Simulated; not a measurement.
Runs of the program on ZrSe2. The structure is trigonal, space group P-3m1 (No. 164). Conventional cell: a = 3.798 Å, b = 3.798 Å, c = 6.192 Å, α = 90.00°, β = 90.00°, γ = 120.00°. Zr (site symmetry -3m) is surrounded by 6 Se at 2.68 Å. Se (site symmetry 3m) has 3 Zr at 2.68 Å as nearest neighbours.

| level | pressure (GPa) | relaxed volume (Å³/atom) |
| --- | --- | --- |
| revPBE+D3(BJ)+ATM | 0.0 | (a) |
| revPBE+D3(BJ) | 0.0 | 23.47 |
| revPBE | 0.0 | 38.30 |
| revPBE+D4 | 0.0 | 24.57 |

Alike in all rows: task relaxation of cell and atoms; potentials or basis all-electron LAPW, scalar-relativistic; no spin polarisation; cell relaxed; k mesh 8 × 8 × 5; smearing fermi-dirac 0.05 eV; basis error allowed 0.002 eV/atom.

**Question.** Estimate the missing entries.

**Answer.** (a) 23.65.

Caveats: the volume moved by over 15 % (some runs); this functional lacks dispersion, which binds the layers, so the pressure and a relaxed spacing across them are unreliable, and here the layers came unbound (some runs).

Cost: 4 timed runs behind this (inputs of 3 atoms) took 39 s to 2.6 min of wall time each, on 2 threads of Arm Neoverse V2. Of these: revPBE+D4 cell relaxation, 39 s; revPBE cell relaxation, 2.6 min. The times give a sense of scale, and aren't a controlled comparison. The hosts were shared, and the program was a development build.
